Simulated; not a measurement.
Bi2Te2Se: the effect of functional

The system is Bi2Te2Se.

```xyz
5
Lattice="2.1610 1.2476 10.5856 -2.1610 1.2476 10.5856 0.0000 -2.4953 10.5856" Properties=species:S:1:pos:R:3 pbc="T T T"
Bi    0.0000    0.0000   12.4398
Bi    0.0000    0.0000   19.3169
Te    0.0000    0.0000   24.7831
Te    0.0000    0.0000    6.9736
Se    0.0000    0.0000    0.0000
```

The cell is a database's computed one.

Alike in all runs:

```yaml
Program: an electronic-structure code
Task: band structure
Potentials_or_basis: all-electron LAPW, scalar-relativistic
Basis_error_allowed: 0.002 eV/atom
k_mesh: 7 × 7 × 7
Occupations: fermi-dirac, width 0.05 eV
Spin: no spin polarisation
```

```csv
functional,cutoff,gap on the mesh (eV),pressure (GPa),largest force (eV/Å)
PBE,190 eV (chosen from the basis error),?,?,?
LDA,191 eV (chosen from the basis error),0.37,-2.6,0.13
PBEsol,190 eV (chosen from the basis error),0.41,-1.4,0.05
RPBE,190 eV (chosen from the basis error),0.55,2.3,0.18
revPBE,190 eV (chosen from the basis error),0.53,1.9,0.16
BLYP,190 eV (chosen from the basis error),0.52,4.0,0.35
r2SCAN,190 eV (chosen from the basis error),0.73,0.1,0.06
```

Task: What does the run with functional PBE give?

Result: gap on the mesh 0.47 eV; pressure 0.9 GPa; largest force 0.14 eV/Å.

Caveats: spin-orbit coupling is left out, which as a rule narrows the gap of such compounds by several tenths of an eV.

Wall-clock times with 5 atoms in the input: RPBE band structure, 12 s; revPBE band structure, 12 s; LDA band structure, 12 s; BLYP band structure, 12 s; PBEsol band structure, 12 s; PBE band structure, 13 s; r2SCAN band structure, 14 s. They ran on 4 threads of AMD EPYC 9R45 (Zen 5). The times give a sense of scale, and aren't a controlled comparison. The hosts were shared, so the times are rough. The program was a development build.
